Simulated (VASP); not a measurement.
**HgS: relaxation of cell and atoms with PBE**

HgS:

```xyz
6
Lattice="4.1450 0.0000 0.0000 -2.0725 3.5897 0.0000 0.0000 0.0000 9.4960" Properties=species:S:1:pos:R:3 pbc="T T T"
Hg    2.9836    0.0000    6.3307
Hg   -1.4918    2.5838    3.1653
Hg    0.5807    1.0058    0.0000
S     2.0265    0.0000    1.5827
S    -1.0132    1.7550    7.9133
S     1.0593    1.8347    4.7480
```

Measurements of this composition are mostly on another form, of space group No. 152.

```json
{
 "Program": "VASP 6.6.1",
 "Task": "relaxation of cell and atoms",
 "Functional": "PBE",
 "Potentials or basis": "VASP PAW PBE potentials, release 64 (Hg, S)",
 "Cutoff": "600 eV",
 "k mesh": "9 × 9 × 3",
 "Occupations": "gaussian, width 0.03 eV",
 "Spin": "no spin polarisation",
 "Further INCAR settings": "ALGO = Normal; EDIFF = 1e-06; IBRION = 2; EDIFFG = -0.01; NSW = 90; ISIF = 3"
}
```

* Relaxed volume: 28.12 Å³/atom
* Relaxed cell: a = 4.462 Å, b = 4.462 Å, c = 9.782 Å, α = 90.00°, β = 90.00°, γ = 120.00°
* Space group after relaxing (to 0.05 Å): P3_221 (No. 154)
* Energy gained by relaxing: 35.2 meV/atom
* Ionic steps: 26
* Pressure after relaxing: 0.0 GPa
* Largest force after relaxing: 0.007 eV/Å
* Band gap on the k mesh: 1.80 eV, indirect (least direct gap 1.84 eV)

Forces on the atoms (eV/Å):
```
Hg  -0.007  0.000  0.000
Hg   0.003 -0.006  0.000
Hg   0.003  0.006  0.000
S    0.003  0.000  0.000
S   -0.002  0.003  0.000
S   -0.002 -0.003  0.000
```

Step by step:
```tsv
step	energy change (eV)	largest force (eV/Å)	pressure (GPa)	volume (Å³)
1	0.0000	0.4195	4.72	141.29
2	-0.0964	0.4759	-1.80	155.95
3	-0.1350	0.1921	0.14	150.49
4	-0.1429	0.1702	0.12	151.23
5	-0.1609	0.0993	0.11	153.47
6	-0.1706	0.1514	0.22	157.92
7	-0.1714	0.1363	0.20	157.03
8	-0.1761	0.1282	-0.49	159.73
9	-0.1761	0.1284	-0.46	159.67
10	-0.1795	0.1197	-0.39	159.93
11	-0.1884	0.0921	-0.25	160.73
12	-0.2000	0.0517	0.05	162.32
13	-0.1930	0.1087	0.66	165.53
14	-0.2024	0.0370	0.24	163.37
15	-0.2058	0.0943	-0.08	165.47
16	-0.2062	0.1215	-0.23	166.47
17	-0.2095	0.0652	-0.08	167.21
18	-0.2106	0.0284	0.05	167.82
19	-0.2106	0.0280	0.09	167.98
20	-0.2110	0.0221	-0.06	168.63
21	-0.2110	0.0223	-0.05	168.62
22	-0.2111	0.0131	0.01	168.59
23	-0.2112	0.0114	0.02	168.58
24	-0.2111	0.0159	0.05	168.57
25	-0.2112	0.0105	0.02	168.58
26	-0.2112	0.0069	-0.02	168.70
```

Final structure:
```
CELL_PARAMETERS angstrom
4.46248 0.00000 0.00000
-2.23124 3.86462 0.00000
0.00000 0.00000 9.78238
ATOMIC_POSITIONS crystal
Hg 0.76825 0.00000 0.66667
Hg 0.00000 0.76825 0.33333
Hg 0.23175 0.23175 0.00000
S 0.44882 0.00000 0.16667
S 0.00000 0.44882 0.83333
S 0.55118 0.55118 0.50000
```

Levels at points of the mesh, in eV from the valence-band top:
| k point | band 24 | band 25 | band 26 | band 27 | band 28 | band 29 | band 30 | band 31 |
| --- | --- | --- | --- | --- | --- | --- | --- | --- |
| (0.00, 0.00, 0.00) | -1.20 | -0.09 | -0.03 | -0.03 | 1.80 | 3.50 | 3.50 | 4.69 |

It took 9.1 min on 2 MPI ranks on AMD EPYC 9R45 96-Core Processor (Zen 5), on a shared host, peak memory 0.4 GiB a rank.

Caveat: the volume moved by over 15 % at a fixed basis, so the end points are rough; spin-orbit coupling is left out, which moves the levels of the heavy elements; an odd mesh through Γ misses points on the zone boundary, where band edges often lie; the volume moved by +19 % from the deposited cell, more than functionals usually miss. PBE usually gives volumes a little too large and moduli too small.
